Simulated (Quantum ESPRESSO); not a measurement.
# TlBi2 (P6/mmm) in Quantum ESPRESSO: further runs, part 2 of 2

Quantum ESPRESSO 7.5. The steps go on from the part before.

### 3 Energy-loss spectrum, LDA

Contents of pw.in:

```
&CONTROL
  calculation = 'scf'
  prefix = 'pwscf'
  outdir = './tmp'
  pseudo_dir = './pseudo'
  tprnfor = .true.
  tstress = .true.
  disk_io = 'low'
/
&SYSTEM
  ibrav = 0
  nat = 3
  ntyp = 2
  ecutwfc = 70
  nbnd = 30
  occupations = 'smearing'
  smearing = 'gaussian'
  degauss = 0.00999582
/
&ELECTRONS
  conv_thr = 6d-10
  electron_maxstep = 120
  mixing_beta = 0.5
/
ATOMIC_SPECIES
Bi   208.9804 Bi.upf
Tl   204.3800 Tl.upf
CELL_PARAMETERS angstrom
   5.7086645028    0.0000000000    0.0000000000
  -2.8543322514    4.9438484811    0.0000000000
   0.0000000000    0.0000000000    3.3937555800
ATOMIC_POSITIONS angstrom
Bi    -0.0000000003    3.2958989876    1.6968777900
Bi     2.8543322517    1.6479494935    1.6968777900
Tl     0.0000000000    0.0000000000    0.0000000000
K_POINTS automatic
2 2 3 0 0 0
```

Contents of scf2.in:

```
&CONTROL
  calculation = 'scf'
  prefix = 'pwscf'
  outdir = './tmp'
  pseudo_dir = './pseudo'
  tprnfor = .true.
  tstress = .true.
  disk_io = 'low'
/
&SYSTEM
  ibrav = 0
  nat = 3
  ntyp = 2
  ecutwfc = 70
  nbnd = 30
  occupations = 'smearing'
  smearing = 'gaussian'
  degauss = 0.00999582
/
&ELECTRONS
  conv_thr = 1d-11
  electron_maxstep = 120
  mixing_beta = 0.5
  startingpot = 'file'
  startingwfc = 'file'
/
ATOMIC_SPECIES
Bi   208.9804 Bi.upf
Tl   204.3800 Tl.upf
CELL_PARAMETERS angstrom
   5.7086645028    0.0000000000    0.0000000000
  -2.8543322514    4.9438484811    0.0000000000
   0.0000000000    0.0000000000    3.3937555800
ATOMIC_POSITIONS angstrom
Bi    -0.0000000003    3.2958989876    1.6968777900
Bi     2.8543322517    1.6479494935    1.6968777900
Tl     0.0000000000    0.0000000000    0.0000000000
K_POINTS automatic
2 2 3 0 0 0
```

Contents of eels.in:

```
&LR_INPUT
  prefix = 'pwscf'
  outdir = './tmp'
  restart_step = 5000
  restart = .false.
/
&LR_CONTROL
  calculator = 'lanczos'
  approximation = 'RPA_with_CLFE'
  q1 = 0.5451373044
  q2 = 0
  q3 = 0
  itermax = 300
/
```

Contents of spectrum.in:

```
&LR_INPUT
  prefix = 'pwscf'
  outdir = './tmp'
  eels = .true.
  itermax0 = 300
  itermax = 20000
  extrapolation = 'osc'
  epsil = 0.02
  units = 1
  start = 0
  end = 40
  increment = 0.2
/
```

Potentials or basis: PseudoDojo 0.4.1 SR LDA standard.

Command:

```
> OMP_NUM_THREADS=1 pw.x -in pw.in > pw.out
> OMP_NUM_THREADS=1 pw.x -in scf2.in > scf2.out
> OMP_NUM_THREADS=1 turbo_eels.x -in eels.in > eels.out
> OMP_NUM_THREADS=1 turbo_spectrum.x -in spectrum.in > spectrum.out
```

pw.out:

```text
This program is part of the open-source Quantum ESPRESSO suite
     for quantum simulation of materials; please cite
[... 9 lines left out ...]
     --------------------
     sticks:   dense  smooth     PW     G-vecs:    dense   smooth      PW
     Sum        2245    2245    637                51131    51131    7495

     Using Slab Decomposition

     bravais-lattice index     =            0
     lattice parameter (alat)  =      10.7878  a.u.
     unit-cell volume          =     646.3635 (a.u.)^3
     number of atoms/cell      =            3
     number of atomic types    =            2
     number of electrons       =        43.00
     number of Kohn-Sham states=           30
     kinetic-energy cutoff     =      70.0000  Ry
     charge density cutoff     =     280.0000  Ry
     scf convergence threshold =      6.0E-10
     mixing beta               =       0.5000
     number of iterations used =            8  plain     mixing
     Exchange-correlation= SLA  PW   NOGX NOGC
                           (   1   4   0   0   0   0   0)

     celldm(1)=  10.787812  celldm(2)=   0.000000  celldm(3)=   0.000000
     celldm(4)=   0.000000  celldm(5)=   0.000000  celldm(6)=   0.000000

     crystal axes: (cart. coord. in units of alat)
               a(1) = (   1.000000   0.000000   0.000000 )
               a(2) = (  -0.500000   0.866025   0.000000 )
               a(3) = (   0.000000   0.000000   0.594492 )

     reciprocal axes: (cart. coord. in units 2 pi/alat)
               b(1) = (  1.000000  0.577350 -0.000000 )
               b(2) = (  0.000000  1.154701  0.000000 )
               b(3) = (  0.000000 -0.000000  1.682108 )

     PseudoPot. # 1 for Bi read from file:
     Bi.upf
     Pseudo is Norm-conserving + core correction, Zval = 15.0
     Generated using ONCVPSP code by D. R. Hamann
     Using radial grid of 1454 points,  6 beta functions with:
                l(1) =   0
                l(2) =   0
                l(3) =   1
                l(4) =   1
                l(5) =   2
                l(6) =   2

     PseudoPot. # 2 for Tl read from file:
     Tl.upf
     Pseudo is Norm-conserving + core correction, Zval = 13.0
     Generated using ONCVPSP code by D. R. Hamann
     Using radial grid of 1936 points,  6 beta functions with:
                l(1) =   0
                l(2) =   0
                l(3) =   1
                l(4) =   1
                l(5) =   2
                l(6) =   2

     atomic species   valence    mass     pseudopotential
     Bi               15.00   208.98040     Bi( 1.00)
     Tl               13.00   204.38000     Tl( 1.00)

     24 Sym. Ops., with inversion, found

   Cartesian axes

     site n.     atom                  positions (alat units)
         1        Bi     tau(   1) = (  -0.0000000   0.5773503   0.2972460  )
         2        Bi     tau(   2) = (   0.5000000   0.2886751   0.2972460  )
         3        Tl     tau(   3) = (   0.0000000   0.0000000   0.0000000  )

     number of k points=     4  Gaussian smearing, width (Ry)=  0.0100
                       cart. coord. in units 2pi/alat
        k(    1) = (   0.0000000   0.0000000   0.0000000), wk =   0.1666667
        k(    2) = (   0.0000000   0.0000000   0.5607028), wk =   0.3333333
        k(    3) = (   0.0000000  -0.5773503   0.0000000), wk =   0.5000000
        k(    4) = (   0.0000000  -0.5773503   0.5607028), wk =   1.0000000

     Dense  grid:    51131 G-vectors     FFT dimensions: (  60,  60,  36)

     Initial potential from superposition of free atoms

     starting charge      42.9951, renormalised to      43.0000
     Starting wfcs are   27 randomized atomic wfcs +    3 random wfcs

     Self-consistent Calculation

     iteration #  1     ecut=    70.00 Ry     beta= 0.50
     Davidson diagonalization with overlap
     ethr =  1.00E-02,  avg # of iterations =  4.5

     Threshold (ethr) on eigenvalues was too large:
     Diagonalizing with lowered threshold

     Davidson diagonalization with overlap
     ethr =  3.67E-05,  avg # of iterations =  8.2

     total energy              =    -449.03229172 Ry
     estimated scf accuracy    <       0.01613425 Ry

     iteration #  2     ecut=    70.00 Ry     beta= 0.50
     Davidson diagonalization with overlap
     ethr =  3.75E-05,  avg # of iterations =  2.0
[... 36 lines left out ...]
     total energy              =    -449.03608690 Ry
     estimated scf accuracy    <          1.4E-09 Ry

     iteration #  8     ecut=    70.00 Ry     beta= 0.50
     Davidson diagonalization with overlap
     ethr =  3.30E-12,  avg # of iterations =  3.0

     End of self-consistent calculation

          k = 0.0000 0.0000 0.0000 (  6371 PWs)   bands (ev):

   -12.3673 -12.3599 -12.3599 -12.2767 -12.2767 -12.2646 -12.2308 -12.2308
   -12.1802 -12.1802  -2.3875  -1.2839  -0.9772  -0.9772  -0.8451  -0.8451
     0.5227   4.2711   7.3450   7.3450   8.5745   8.5745  12.7119  15.8122
    16.8646  16.8646  17.1030  19.0182  21.1267  21.4880

          k = 0.0000 0.0000 0.5607 (  6383 PWs)   bands (ev):

   -12.3551 -12.3551 -12.2811 -12.2811 -12.2721 -12.2721 -12.2321 -12.2224
   -12.2224 -12.1168  -1.3209  -1.0324  -1.0324  -0.9367  -0.9367  -0.8401
     1.4905   4.6848   8.1299   8.3071   8.3071  10.1979  10.2508  10.2508
    12.2436  14.5308  14.5308  15.9247  15.9247  20.5830

          k = 0.0000-0.5774 0.0000 (  6418 PWs)   bands (ev):

   -12.4014 -12.4012 -12.3604 -12.2726 -12.2347 -12.2336 -12.2325 -12.2178
   -12.1935 -12.1764  -1.5218  -1.2847  -1.2517  -0.9561  -0.8479  -0.8451
    -0.4030   3.1462   6.0488   9.9163  10.3713  12.3110  13.3536  13.7678
    13.7902  14.4865  17.4435  17.6652  18.0398  18.9349

          k = 0.0000-0.5774 0.5607 (  6380 PWs)   bands (ev):

   -12.3958 -12.3832 -12.2913 -12.2858 -12.2669 -12.2375 -12.2288 -12.2176
   -12.1591 -12.1405  -1.2256  -1.0398  -0.9811  -0.9281  -0.8547  -0.2786
     0.3458   4.4581   7.4441   7.7331   8.6615   9.7468  11.9143  12.6992
    12.8029  13.3038  15.0937  16.4506  18.6942  18.9986

     the Fermi energy is    10.1870 ev

!    total energy              =    -449.03608690 Ry
     estimated scf accuracy    <          4.3E-11 Ry
     smearing contrib. (-TS)   =      -0.00269439 Ry
     internal energy E=F+TS    =    -449.03339251 Ry

     The total energy is F=E-TS. E is the sum of the following terms:
     one-electron contribution =    -114.19148355 Ry
     hartree contribution      =      85.51769040 Ry
     xc contribution           =    -123.44715279 Ry
     ewald contribution        =    -296.91244656 Ry

     convergence has been achieved in   8 iterations

     Forces acting on atoms (cartesian axes, Ry/au):

     atom    1 type  1   force =    -0.00000000   -0.00000000    0.00000000
     atom    2 type  1   force =     0.00000000   -0.00000000    0.00000000
     atom    3 type  2   force =     0.00000000    0.00000000   -0.00000000

     Total force =     0.000000     Total SCF correction =     0.000000

     Computing stress (Cartesian axis) and pressure

          total   stress  (Ry/bohr**3)                   (kbar)     P=      -21.90
  -0.00029377  -0.00000000   0.00000000          -43.22       -0.00        0.00
  -0.00000000  -0.00029377   0.00000000           -0.00      -43.22        0.00
   0.00000000   0.00000000   0.00014094            0.00        0.00       20.73

=------------------------------------------------------------------------------=
   JOB DONE.
=------------------------------------------------------------------------------=
```

eels.out:

```text
This program is part of the open-source Quantum ESPRESSO suite
     for quantum simulation of materials; please cite
         "P. Giannozzi et al., J. Phys.:Condens. Matter 21 395502 (2009);
         "P. Giannozzi et al., J. Phys.:Condens. Matter 29 465901 (2017);
         "P. Giannozzi et al., J. Chem. Phys. 152 154105 (2020);
     in publications or presentations arising from this work. More details at

[... 440 lines left out ...]
     gamma(00000300)= 35.653465
     z1=       1 -0.156993894018283E-01  0.161461232314657E-11
     End of Lanczos iterations

     Finished linear response calculation...

     US routines

     EELS routines

=------------------------------------------------------------------------------=
   JOB DONE.
=------------------------------------------------------------------------------=
```

Wall time 3.9 min (1 thread of Arm Neoverse V1, shared host); peak memory 0.25 GiB.

What came out:

```
Free energy                      : -6109.4472 eV
Pressure                         : -2.2 GPa
Band gap on the k mesh           : none (metal or under the smearing width)
Peak of the energy-loss function : 15.8 eV
```

Energy-loss function at q = [0.6, 0.0, 0.0] (Å⁻¹, cartesian):
```tsv
energy (eV)	loss
0.0	0.000
1.8	0.005
3.4	0.011
5.2	0.070
7.0	0.227
8.6	0.366
10.4	0.534
12.2	0.772
13.8	1.175
15.6	1.772
17.4	1.213
19.0	0.596
20.8	0.330
22.4	0.255
24.2	0.247
26.0	0.286
27.6	0.330
29.4	0.332
31.2	0.280
32.8	0.230
34.6	0.194
36.4	0.179
38.0	0.183
39.8	0.203
```

Caveat: the k mesh is coarse (spacing up to 0.64 Å⁻¹), so the values aren't converged; the wave vector is under the mesh spacing, so the intraband response is poorly sampled; the Lanczos chain is short for so many electrons, so humps in the spectrum may be artefacts; spin-orbit coupling is left out, which moves the levels of the heavy elements.
